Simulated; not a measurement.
## Equation of state of MgPd

```cif
data_structure
_symmetry_space_group_name_H-M 'P 1'
_symmetry_Int_Tables_number 1
_cell_length_a 3.1600
_cell_length_b 3.1600
_cell_length_c 3.1600
_cell_angle_alpha 90.000
_cell_angle_beta 90.000
_cell_angle_gamma 90.000
_cell_volume 31.55
loop_
_atom_site_label
_atom_site_type_symbol
_atom_site_fract_x
_atom_site_fract_y
_atom_site_fract_z
_atom_site_occupancy
Mg1 Mg 0.00000 0.00000 0.00000 1
Pd1 Pd 0.50000 0.50000 0.50000 1
```

The runs use the primitive cell with vectors (3.160, 0.000, 0.000), (0.000, 3.160, 0.000), (0.000, 0.000, 3.160) Å, to which the k mesh refers.

The cell is COD entry 1538006, as deposited and not checked against the literature; nothing was relaxed.

Spin polarisation is left out, and whether a magnetic state lies lower isn't shown here.

Methods: DFT, PBEsol, all-electron LAPW, scalar-relativistic; DFT, PBEsol, PAW with the program's default frozen-core files, scalar-relativistic.

For LAPW: a Γ-centred 12×12×12 k mesh, Fermi–Dirac smearing of 0.03 eV, basis error target 1 meV/atom, no spin polarisation. PAW takes a cutoff of 420 eV at this cell (files made with PBE, cores remade for this functional). The runs share mesh, smearing and spin set-up. Plane-wave (PAW) pressures include the program's estimate of the Pulay term.

The cell above is scaled evenly, with fractional coordinates and shape held.

**Question.** Estimate the equilibrium volume and bulk modulus that LAPW (all electrons) gives for this fixed shape.

**Answer.** V0 = 15.50 Å³/atom, B0 = 105 GPa, B0′ = 4.6, from a third-order Birch–Murnaghan fit to these pressures:
```json
{"V/V(cell)": "0.9400", "V (Å³/atom)": "14.831", "P, LAPW (GPa)": "5.14", "P, PAW (GPa)": "5.15"}
{"V/V(cell)": "0.9600", "V (Å³/atom)": "15.146", "P, LAPW (GPa)": "2.56", "P, PAW (GPa)": "2.58"}
{"V/V(cell)": "0.9800", "V (Å³/atom)": "15.462", "P, LAPW (GPa)": "0.26", "P, PAW (GPa)": "0.28"}
{"V/V(cell)": "0.9900", "V (Å³/atom)": "15.619", "P, LAPW (GPa)": "-0.80", "P, PAW (GPa)": "-0.77"}
{"V/V(cell)": "1.0000", "V (Å³/atom)": "15.777", "P, LAPW (GPa)": "-1.80", "P, PAW (GPa)": "-1.77"}
{"V/V(cell)": "1.0100", "V (Å³/atom)": "15.935", "P, LAPW (GPa)": "-2.74", "P, PAW (GPa)": "-2.71"}
{"V/V(cell)": "1.0200", "V (Å³/atom)": "16.093", "P, LAPW (GPa)": "-3.63", "P, PAW (GPa)": "-3.60"}
{"V/V(cell)": "1.0400", "V (Å³/atom)": "16.408", "P, LAPW (GPa)": "-5.27", "P, PAW (GPa)": "-5.24"}
{"V/V(cell)": "1.0600", "V (Å³/atom)": "16.724", "P, LAPW (GPa)": "-6.73", "P, PAW (GPa)": "-6.70"}
```

PAW's V0 lies 0.02 % from the all-electron value and its B0 -0.3 %. Symmetry fixes shape and coordinates here, so this is the relaxed modulus.

Cost: 17 timed runs behind this (inputs of 2 atoms) took 2.9 to 13 s of wall time each (median 9.5 s), on one thread of Arm Neoverse V2. Launch command: `dft run input.yaml --threads 1 --pin off --max-ram 3072MiB --backend cpu --events-out ev --progress --plain --runs-dir out`. The hosts were shared, and the program was a development build.
